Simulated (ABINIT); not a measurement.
Runs of ABINIT 10.8.3 (patched build) on TaN. It takes space group Fm-3m (No. 225, cubic). The conventional cell has a = 4.423 Å, b = 4.423 Å, c = 4.423 Å, α = 90.00°, β = 90.00°, γ = 90.00°. Ta (site symmetry m-3m) is surrounded by 6 N at 2.21 Å. N (site symmetry m-3m) is surrounded by 6 Ta at 2.21 Å. The cell comes from a database or a generator and needn't be the stable form of this composition.

| task | level | potentials or basis | spin | cutoff (eV) | fine-grid cutoff | dispersion computed by | gap on the mesh (eV) | pressure (GPa) | V0 of scaled cells (Å³/atom) | B0 (GPa) |
| --- | --- | --- | --- | --- | --- | --- | --- | --- | --- | --- |
| band structure | PBEsol | JTH PAW PBE v2.0 | off | 707 | 1306.15 eV | - | none | -10.5 | - | - |
| equation of state | revPBE+D3 | JTH PAW PBE v2.0 | off | 707 | 1306.15 eV | - | - | - | (a) | 356 |
| band structure | BLYP | JTH PAW PBE v2.0 | SOC, no magnetisation | 707 | 1306.15 eV | - | none | 10.7 | - | - |
| equation of state | LDA-PZ | JTH PAW LDA v2.0 | off | 680 | 1278.94 eV | - | - | - | 10.27 | (b) |

Alike in all rows: cell as given; k mesh 10 × 10 × 10; smearing fermi-dirac 0.05 eV.

**Question.** Estimate the missing entries.

**Answer.** (a) 10.44; (b) 377.

Caveats: the PAW data sets were made with another functional, which shifts forces and pressure a little (some runs); pressures at fixed basis lie under the slope of the energies (some runs); spin-orbit coupling is left out, which moves the levels of the heavy elements (some runs).

A k mesh can miss the band edges, and rows without SOC leave out spin-orbit coupling on Ta.

A gap of «none» marks a metal or a gap under the smearing width.

Runs at the PBE level aren't shown here.

Wall-clock times with 2 atoms in the input: PBEsol band structure, 80 s; LDA-PZ equation of state, 2.2 min; revPBE+D3 equation of state, 2.6 min; BLYP band structure with spin-orbit coupling, 6.7 min. They ran on one thread of Arm Neoverse V1. Launch command: `abinit run.abi > log 2>&1`. The times give a sense of scale, and aren't a controlled comparison. The hosts were shared with other jobs.
